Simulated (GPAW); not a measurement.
# InP (F-43m) in GPAW: further runs, part 2 of 2

GPAW 26.7.0. Earlier steps stand in the parts before.

### 5 Relaxation of cell and atoms, RPBE+D4, target pressure 5 GPa, at which the enthalpy is minimised

File run.py:

```python
from ase import Atoms
from ase.calculators.mixing import SumCalculator
from ase.filters import FrechetCellFilter
from ase.io import write
from ase.optimize import BFGS
from ase.units import GPa
from dftd4.ase import DFTD4
from gpaw import GPAW, PW

atoms = Atoms(['In', 'P'],
              cell=[[0.0, 2.9305, 2.9305],
                    [2.9305, 0.0, 2.9305],
                    [2.9305, 2.9305, 0.0]],
              scaled_positions=[[0.0, 0.0, 0.0],
                                [0.75, 0.75, 0.75]],
              pbc=True)

calc = GPAW(mode=PW(600),
            xc='RPBE',
            kpts={'size': (8, 8, 8), 'gamma': True},
            occupations={'name': 'fermi-dirac', 'width': 0.05},
            nbands=18,
            convergence={'density': 1e-05, 'forces': 0.0001},
            maxiter=150,
            txt='gpaw.txt')
atoms.calc = SumCalculator([calc, DFTD4(method='rpbe')])
opt = BFGS(FrechetCellFilter(atoms, scalar_pressure=5 * GPa), trajectory='relax.traj', logfile='-')
done = opt.run(fmax=0.01, steps=100)
calc.write('gs.gpw')
write('result.traj', atoms)
print('Converged:', done)
print('Cell:', atoms.cell.cellpar().round(4))
print('Volume:', round(atoms.get_volume(), 4))
print(atoms.get_scaled_positions().round(5))
```

Potentials or basis: the program's PAW data sets (release 1.2.1) made for this functional, pw.

Run with:

```bash
$ OMP_NUM_THREADS=1 python run.py
```

gpaw.txt:

```text
__  _  _
 | _ |_)|_||  |
 |__||  | ||/\| - 26.7.0

Input parameters:
  mode=PW(ecut=600.0),
  convergence={'density': 1e-05, 'forces': 0.0001},
  kpts=MonkhorstPack(size=(8, 8, 8), gamma=True),
  maxiter=150,
  nbands=18,
  occupations=Occupations(name='fermi-dirac', width=0.05),
  xc=XC(name='RPBE')

Diagonalizing LCAO Hamiltonian
Converting LCAO to pw mode

                     P

       In

Atoms  # Å, Bohr magnetons
|   | symbol |        x |        y |        z |    initial magnetic moments |
|---|--------|----------|----------|----------|-----------------------------|
| 0 |     In | 0.000000 | 0.000000 | 0.000000 | ( 0.0000,  0.0000,  0.0000) |
| 1 |      P | 4.395750 | 4.395750 | 4.395750 | ( 0.0000,  0.0000,  0.0000) |

Unit cell  # Å
| periodic |        x |        y |        z |  lengths |    angles |
|----------|----------|----------|----------|----------|-----------|
|      yes | 0.000000 | 2.930500 | 2.930500 | 4.144353 | 60.000000 |
|      yes | 2.930500 | 0.000000 | 2.930500 | 4.144353 | 60.000000 |
|      yes | 2.930500 | 2.930500 | 0.000000 | 4.144353 | 60.000000 |

Number of symmetries: 24
Symmetry operations  # r_c * U_cc + t_c -> r_c
|    | kind |            matrix            |
|----|------|------------------------------|
|  0 |  E   |  1, 0, 0,  0, 1, 0,  0, 0, 1 |
|  1 |  σ   |  1, 0, 0,  0, 0, 1,  0, 1, 0 |
|  2 |  σ   |  1, 0,-1,  0, 1,-1,  0, 0,-1 |
|  3 |  C3  |  1, 0,-1,  0, 0,-1,  0, 1,-1 |
|  4 |  C3  |  1,-1, 0,  0,-1, 1,  0,-1, 0 |
|  5 |  σ   |  1,-1, 0,  0,-1, 0,  0,-1, 1 |
|  6 |  σ   |  0, 1, 0,  1, 0, 0,  0, 0, 1 |
|  7 |  C3  |  0, 1, 0,  0, 0, 1,  1, 0, 0 |
|  8 |  C2  |  0, 1,-1,  1, 0,-1,  0, 0,-1 |
|  9 |  S4  |  0, 1,-1,  0, 0,-1,  1, 0,-1 |
| 10 |  C3  |  0, 0, 1,  1, 0, 0,  0, 1, 0 |
| 11 |  σ   |  0, 0, 1,  0, 1, 0,  1, 0, 0 |
| 12 |  S4  |  0, 0,-1,  1, 0,-1,  0, 1,-1 |
| 13 |  C3  |  0, 0,-1,  0, 1,-1,  1, 0,-1 |
| 14 |  S4  |  0,-1, 1,  1,-1, 0,  0,-1, 0 |
| 15 |  C2  |  0,-1, 1,  0,-1, 0,  1,-1, 0 |
| 16 |  C3  |  0,-1, 0,  1,-1, 0,  0,-1, 1 |
| 17 |  S4  |  0,-1, 0,  0,-1, 1,  1,-1, 0 |
| 18 |  S4  | -1, 1, 0, -1, 0, 1, -1, 0, 0 |
| 19 |  C3  | -1, 1, 0, -1, 0, 0, -1, 0, 1 |
| 20 |  C3  | -1, 0, 1, -1, 1, 0, -1, 0, 0 |
| 21 |  S4  | -1, 0, 1, -1, 0, 0, -1, 1, 0 |
| 22 |  σ   | -1, 0, 0, -1, 1, 0, -1, 0, 1 |
| 23 |  C2  | -1, 0, 0, -1, 0, 1, -1, 1, 0 |
[... 189 lines left out ...]
Gap: 0.846 eV
Transition (v -> c):
  (s=0, k=0, n=8, [0.00, 0.00, 0.00]) -> (s=0, k=0, n=9, [0.00, 0.00, 0.00])
No difference between direct/indirect transitions

Stress tensor  # eV/Ang^3
|         x |         y |         z |
|-----------|-----------|-----------|
| -0.030639 |  0.000000 |  0.000000 |
|  0.000000 | -0.030639 |  0.000000 |
|  0.000000 |  0.000000 | -0.030639 |

Forces  # eV/Ang
|        x |        y |       z |
|----------|----------|---------|
| -0.00000 | -0.00000 | 0.00000 |  # In   0
|  0.00000 |  0.00000 | 0.00000 |  # P    1

Diagonalizing LCAO Hamiltonian
Converting LCAO to pw mode

                     P

       In

Atoms  # Å, Bohr magnetons
|   | symbol |         x |         y |         z |    initial magnetic moments |
|---|--------|-----------|-----------|-----------|-----------------------------|
| 0 |     In | -0.000000 | -0.000000 | -0.000000 | ( 0.0000,  0.0000,  0.0000) |
| 1 |      P |  4.374164 |  4.374164 |  4.374164 | ( 0.0000,  0.0000,  0.0000) |

Unit cell  # Å
| periodic |        x |        y |        z |  lengths |    angles |
|----------|----------|----------|----------|----------|-----------|
|      yes | 0.000000 | 2.916109 | 2.916109 | 4.124001 | 59.999999 |
|      yes | 2.916109 | 0.000000 | 2.916109 | 4.124001 | 59.999999 |
|      yes | 2.916109 | 2.916109 | 0.000000 | 4.124001 | 59.999999 |

Number of symmetries: 6
Symmetry operations  # r_c * U_cc + t_c -> r_c
|   | kind |            matrix            |
|---|------|------------------------------|
| 0 |  E   |  1, 0, 0,  0, 1, 0,  0, 0, 1 |
| 1 |  σ   |  1, 0, 0,  0, 0, 1,  0, 1, 0 |
| 2 |  σ   |  0, 1, 0,  1, 0, 0,  0, 0, 1 |
| 3 |  C3  |  0, 1, 0,  0, 0, 1,  1, 0, 0 |
| 4 |  C3  |  0, 0, 1,  1, 0, 0,  0, 1, 0 |
| 5 |  σ   |  0, 0, 1,  0, 1, 0,  1, 0, 0 |
[... 194 lines left out ...]
Stress tensor  # eV/Ang^3
|         x |         y |         z |
|-----------|-----------|-----------|
| -0.038012 | -0.000000 | -0.000000 |
| -0.000000 | -0.038012 | -0.000000 |
| -0.000000 | -0.000000 | -0.038012 |

Forces  # eV/Ang
|        x |        y |        z |
|----------|----------|----------|
|  0.00000 |  0.00000 |  0.00000 |  # In   0
| -0.00000 | -0.00000 | -0.00000 |  # P    1

Interpolating wave functions to new cell

                    P

       In

Atoms  # Å, Bohr magnetons
|   | symbol |        x |        y |        z |    initial magnetic moments |
|---|--------|----------|----------|----------|-----------------------------|
| 0 |     In | 0.000000 | 0.000000 | 0.000000 | ( 0.0000,  0.0000,  0.0000) |
| 1 |      P | 4.309483 | 4.309483 | 4.309483 | ( 0.0000,  0.0000,  0.0000) |

Unit cell  # Å
| periodic |        x |        y |        z |  lengths |    angles |
|----------|----------|----------|----------|----------|-----------|
|      yes | 0.000002 | 2.872988 | 2.872988 | 4.063018 | 59.999961 |
|      yes | 2.872988 | 0.000002 | 2.872988 | 4.063018 | 59.999961 |
|      yes | 2.872988 | 2.872988 | 0.000002 | 4.063018 | 59.999961 |

Number of symmetries: 6
Symmetry operations  # r_c * U_cc + t_c -> r_c
|   | kind |            matrix            |
|---|------|------------------------------|
| 0 |  E   |  1, 0, 0,  0, 1, 0,  0, 0, 1 |
| 1 |  σ   |  1, 0, 0,  0, 0, 1,  0, 1, 0 |
| 2 |  σ   |  0, 1, 0,  1, 0, 0,  0, 0, 1 |
| 3 |  C3  |  0, 1, 0,  0, 0, 1,  1, 0, 0 |
| 4 |  C3  |  0, 0, 1,  1, 0, 0,  0, 1, 0 |
| 5 |  σ   |  0, 0, 1,  0, 1, 0,  1, 0, 0 |
[... 193 lines left out ...]
Stress tensor  # eV/Ang^3
|         x |         y |         z |
|-----------|-----------|-----------|
| -0.063298 |  0.000000 |  0.000000 |
|  0.000000 | -0.063298 |  0.000000 |
|  0.000000 |  0.000000 | -0.063298 |

Forces  # eV/Ang
|        x |        y |        z |
|----------|----------|----------|
| -0.00001 | -0.00001 | -0.00001 |  # In   0
|  0.00001 |  0.00001 |  0.00001 |  # P    1

Interpolating wave functions to new cell

                    P

       In

Atoms  # Å, Bohr magnetons
|   | symbol |         x |         y |         z |    initial magnetic moments |
|---|--------|-----------|-----------|-----------|-----------------------------|
| 0 |     In | -0.000000 | -0.000000 | -0.000000 | ( 0.0000,  0.0000,  0.0000) |
| 1 |      P |  4.313792 |  4.313792 |  4.313792 | ( 0.0000,  0.0000,  0.0000) |

Unit cell  # Å
| periodic |        x |        y |        z |  lengths |    angles |
|----------|----------|----------|----------|----------|-----------|
|      yes | 0.000002 | 2.875861 | 2.875861 | 4.067081 | 59.999962 |
|      yes | 2.875861 | 0.000002 | 2.875861 | 4.067081 | 59.999962 |
|      yes | 2.875861 | 2.875861 | 0.000002 | 4.067081 | 59.999962 |

Number of symmetries: 6
Symmetry operations  # r_c * U_cc + t_c -> r_c
|   | kind |            matrix            |
|---|------|------------------------------|
| 0 |  E   |  1, 0, 0,  0, 1, 0,  0, 0, 1 |
| 1 |  σ   |  1, 0, 0,  0, 0, 1,  0, 1, 0 |
| 2 |  σ   |  0, 1, 0,  1, 0, 0,  0, 0, 1 |
| 3 |  C3  |  0, 1, 0,  0, 0, 1,  1, 0, 0 |
| 4 |  C3  |  0, 0, 1,  1, 0, 0,  0, 1, 0 |
| 5 |  σ   |  0, 0, 1,  0, 1, 0,  1, 0, 0 |
[... 191 lines left out ...]
Stress tensor  # eV/Ang^3
|         x |         y |         z |
|-----------|-----------|-----------|
| -0.061451 | -0.000000 | -0.000000 |
| -0.000000 | -0.061451 | -0.000000 |
| -0.000000 | -0.000000 | -0.061451 |

Forces  # eV/Ang
|        x |        y |        z |
|----------|----------|----------|
| -0.00000 | -0.00000 | -0.00000 |  # In   0
|  0.00000 |  0.00000 |  0.00000 |  # P    1

# Writing to gs.gpw (mode='')
```

Results:

```
Free energy                                            : -9.0864 eV
Relaxed volume                                         : 23.78 Å³/atom
Relaxed cell                                           : a = 4.067 Å, b = 4.067 Å, c = 4.067 Å, α = 60.00°, β = 60.00°, γ = 60.00°
Space group after relaxing (to 0.05 Å)                 : F-43m (No. 216)
Energy change on relaxing (the enthalpy is what falls) : +23.6 meV/atom
Ionic steps                                            : 4
Pressure after relaxing                                : 5.0 GPa
Band gap on the k mesh                                 : 1.15 eV, direct
Dispersion energy per atom                             : -0.646 eV
```

Step by step:
| step | energy change (eV) | largest force (eV/Å) | pressure (GPa) | volume (Å³) |
| --- | --- | --- | --- | --- |
| 1 | 0.0000 | 0.0000 | 0.61 | 50.33 |
| 2 | 0.0054 | 0.0000 | 1.65 | 49.60 |
| 3 | 0.0518 | 0.0000 | 5.25 | 47.43 |
| 4 | 0.0472 | 0.0000 | 4.99 | 47.57 |

Final structure:
```xyz
2
Lattice="0.0000 2.8759 2.8759 2.8759 0.0000 2.8759 2.8759 2.8759 0.0000" Properties=species:S:1:pos:R:3 pbc="T T T"
In    0.0000    0.0000    0.0000
P     4.3138    4.3138    4.3138
```

Caveat: the real-space grid changes only in steps as the cell moves; spin-orbit coupling is left out, which moves the levels of the heavy elements.

### 6 Overview

| level | potentials or basis | cell | optimizer | fmax | max steps | target pressure | gap on the mesh (eV) | pressure (GPa) |
| --- | --- | --- | --- | --- | --- | --- | --- | --- |
| PBEsol+D3(BJ) | PAW data sets generated in the run's folder for this functional, pw | relaxed to -2 GPa | BFGS | 0.02 eV/Å | 40 | -2 GPa | 0.57 | -2.0 |
| PBEsol+D4 | PAW data sets generated in the run's folder for this functional, pw | relaxed | LBFGS | 0.02 eV/Å | 100 | - | 0.68 | 0.0 |
| RPBE+D3(BJ) | the program's PAW data sets (release 1.2.1) made for this functional, pw | relaxed to -2 GPa | BFGS | 0.02 eV/Å | 40 | -2 GPa | 1.14 | -2.0 |
| RPBE+D4 | the program's PAW data sets (release 1.2.1) made for this functional, pw | relaxed to 5 GPa | BFGS | 0.01 eV/Å | 100 | 5 GPa | 1.15 | 5.0 |

Alike in all rows: task relaxation of cell and atoms; no spin polarisation; k mesh 8 × 8 × 8; cutoff (eV) 600; smearing fermi-dirac 0.05 eV.

Caveats: the real-space grid changes only in steps as the cell moves; spin-orbit coupling is left out, which moves the levels of the heavy elements.

Total energies depend on the potentials used, so only differences within one code and one set of settings carry meaning.
